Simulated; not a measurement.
# SiO2: scans of the energy surface

The task, for SiO2: disturb the structure and relax it again.

Computed with an electronic-structure code (DFT r2SCAN, scalar-relativistic, plane waves, PAW, unless a step's input says otherwise).

2 further runs of the same task are left out: 2 set aside as unsound or not needed.

### Step 1. Starting point

Symmetry: P4_32_12, No. 96, tetragonal system. The conventional cell has a = 4.983 Å, b = 4.983 Å, c = 6.920 Å, α = 90.00°, β = 90.00°, γ = 90.00°. Si (site symmetry 2) is surrounded by 4 O at 1.61 Å. O (site symmetry 1) is surrounded by 2 Si at 1.61 Å.

Structure file:

```cif
data_structure
_symmetry_space_group_name_H-M 'P4_32_12'
_symmetry_Int_Tables_number 96
_cell_length_a 4.9834
_cell_length_b 4.9834
_cell_length_c 6.9195
_cell_angle_alpha 90.000
_cell_angle_beta 90.000
_cell_angle_gamma 90.000
_cell_volume 171.84
loop_
_atom_site_label
_atom_site_type_symbol
_atom_site_symmetry_multiplicity
_atom_site_Wyckoff_symbol
_atom_site_fract_x
_atom_site_fract_y
_atom_site_fract_z
_atom_site_occupancy
Si1 Si 4 a 0.80206 0.80206 0.50000 1
O1 O 8 b 0.26169 0.39152 0.81891 1
```

It is the result of an earlier relaxation at this level (volume 14.32 Å³/atom; gap on the mesh: 6.34 eV).

### Step 2. Zero of the scan

Contents of input.yaml:

```yaml
crystal:
  lattice:
    - [4.9833800446, 0.0, 0.0]
    - [0.0, 4.9833800446, 0.0]
    - [0.0, 0.0, 6.9195427054]
  atoms:
    - { symbol: Si, position: [0.8020607781, 0.8020607781, 0.5] }
    - { symbol: Si, position: [0.6979392219, 0.3020607781, 0.25] }
    - { symbol: Si, position: [0.1979392219, 0.1979392219, 0.0] }
    - { symbol: Si, position: [0.3020607781, 0.6979392219, 0.75] }
    - { symbol: O, position: [0.2616871681, 0.3915244035, 0.818905539] }
    - { symbol: O, position: [0.1084755965, 0.7616871681, 0.568905539] }
    - { symbol: O, position: [0.7383128319, 0.6084755965, 0.318905539] }
    - { symbol: O, position: [0.8915244035, 0.2383128319, 0.068905539] }
    - { symbol: O, position: [0.7616871681, 0.1084755965, 0.431094461] }
    - { symbol: O, position: [0.6084755965, 0.7383128319, 0.681094461] }
    - { symbol: O, position: [0.2383128319, 0.8915244035, 0.931094461] }
    - { symbol: O, position: [0.3915244035, 0.2616871681, 0.181094461] }
basis:
  ecutwfc: 500
kpoints:
  mp_grid: { grid: [4, 4, 4] }
hamiltonian:
  xc: r2scan
scf:
  occupations: { method: gaussian, width: 0.05 }
output:
  forces: true
  stress: true
  eigenvalues: true
```

The run is started by

```sh
> dft run input.yaml --threads 2 --pin off --max-ram 5120MiB --backend cpu --events-out ev --progress --plain --runs-dir out
```

The log of the run, cut to the lines that bear on the results:

```text
Warning: RAYON_NUM_THREADS=2 ignored (pool sized by the plan → 2); use --threads N
[...]
Pseudopotentials: kind: paw
Pseudopotential: Si, paw, valence charge 4, recommended cutoff 500 eV (meta_gga), Si.paw
Pseudopotential: O, paw, valence charge 6, recommended cutoff 500 eV (meta_gga), O.paw
Functional definition: r2SCAN
[...]
Crystal: 12 atoms, lattice volume = 171.840 Å³
Basis set: ecut = 500 eV, 4341 PW (Γ), exchange–correlation on 160×160×216 points (64 copies of the dense FFT grid, shifted against one another)
Bands: 44, of which v1, the nominal top of the filled ones, is band 32 counted from 1 (31 counted from 0)
Symmetry: 8 space group operations
[...]
E sigma→0 (E₀):  -7120.305564 eV
Fermi energy:    4.115363 eV
[...]
--- Forces (eV/Å), atoms counted from 1 ---
  atom   1  Si     0.00084795     0.00084795     0.00000000
  atom   2  Si    -0.00084795     0.00084795     0.00000000
  atom   3  Si    -0.00084795    -0.00084795     0.00000000
  atom   4  Si     0.00084795    -0.00084795    -0.00000000
  atom   5  O     -0.00000673     0.00035940    -0.00054859
  atom   6  O     -0.00035940    -0.00000673    -0.00054859
  atom   7  O      0.00000673    -0.00035940    -0.00054859
  atom   8  O      0.00035940     0.00000673    -0.00054859
[...]
--- Stress (GPa, compression-positive) ---
       -0.010561       0.000000       0.000000
        0.000000      -0.010561       0.000000
        0.000000       0.000000       0.020778
  P = ⅓ Tr σ = -0.0001 GPa (-0.001 kbar)
--- Band table (eV; the first three rows and the last of 18) ---
[...]
```

Wall time 5.7 s (2 threads of Intel Xeon 6975P-C (Granite Rapids), shared host); peak memory 0.75 GiB.

Reference values: F = -7120.3056 eV; pressure 0.00 GPa; largest force 0.001 eV/Å; gap on the mesh 6.34 eV.

### Step 3. Breaking the symmetry

All atoms moved at random, sigma 0.05 Å a component, cell strained at random, sigma 0.06. Displacements in the unstrained cell, with the mean shift removed:

```tsv
atom	ux (Å)	uy (Å)	uz (Å)
Si1	0.062	-0.034	-0.007
Si2	-0.009	-0.119	0.045
Si3	-0.029	0.027	0.049
Si4	0.041	0.050	0.075
O5	-0.053	0.049	0.022
O6	0.091	0.037	0.129
O7	-0.042	-0.006	-0.054
O8	0.003	-0.047	-0.025
O9	-0.043	0.079	-0.034
O10	0.022	0.011	-0.097
O11	-0.072	-0.008	-0.077
O12	0.028	-0.038	-0.027
```

Strain (xx, yy, zz, yz, xz, xy; engineering shear): (0.0161, 0.0585, 0.0660, 0.0888, 0.0168, -0.1075).

### Step 4. The disturbed cell, one point

Contents of input.yaml:

```yaml
crystal:
  lattice:
    - [5.0636504226, -0.2677912297, 0.0418123131]
    - [-0.2677912297, 5.2748596356, 0.2212665642]
    - [0.0580573995, 0.307233931, 7.3761210496]
  atoms:
    - { symbol: Si, position: [0.8144237554, 0.7952257107, 0.4990095379] }
    - { symbol: Si, position: [0.6961078602, 0.2780962068, 0.2565692601] }
    - { symbol: Si, position: [0.1922023473, 0.2032760445, 0.0071371125] }
    - { symbol: Si, position: [0.3103091272, 0.7079495094, 0.7608013264] }
    - { symbol: O, position: [0.2511242279, 0.4013586665, 0.8221155272] }
    - { symbol: O, position: [0.1268283268, 0.7691109051, 0.5874834366] }
    - { symbol: O, position: [0.7299401504, 0.6073414981, 0.3110617227] }
    - { symbol: O, position: [0.8921267545, 0.2287934872, 0.065354154] }
    - { symbol: O, position: [0.7530652257, 0.1244203869, 0.4262101969] }
    - { symbol: O, position: [0.612955374, 0.7404893518, 0.6670785117] }
    - { symbol: O, position: [0.2238319726, 0.8899451596, 0.9200021289] }
    - { symbol: O, position: [0.3970848782, 0.2539930733, 0.1771770851] }
basis:
  ecutwfc: 500
kpoints:
  mp_grid: { grid: [4, 4, 4] }
hamiltonian:
  xc: r2scan
scf:
  occupations: { method: gaussian, width: 0.05 }
output:
  forces: true
  stress: true
  eigenvalues: true
```

The run is started by

```sh
> dft run input.yaml --threads 2 --pin off --max-ram 5120MiB --backend cpu --events-out ev --progress --plain --runs-dir out
```

The log of the run, cut to the lines that bear on the results:

```text
Warning: RAYON_NUM_THREADS=2 ignored (pool sized by the plan → 2); use --threads N
[...]
[... 4 set-up lines as earlier in the session ...]
[...]
Crystal: 12 atoms, lattice volume = 196.124 Å³
[...]
  atom   5  O      0.44293645     0.17741259     1.35928259
  atom   6  O     -3.28373371     0.63308505    -2.31837743
  atom   7  O      1.18010178    -0.14381688     2.15441778
  atom   8  O     -1.41016025     0.35396051     2.72574283
[...]
--- Stress (GPa, compression-positive) ---
      -10.058201       2.983748      -0.622318
        2.983746     -19.387400     -11.488397
       -0.622311     -11.488399     -10.885439
  P = ⅓ Tr σ = -13.4437 GPa (-134.437 kbar)
--- Band table (eV; the first three rows and the last of 36) ---
[...]
```

Wall time 15 s (2 threads of Intel Xeon 6975P-C (Granite Rapids), shared host); peak memory 0.84 GiB.

[end of part 1 of 3]
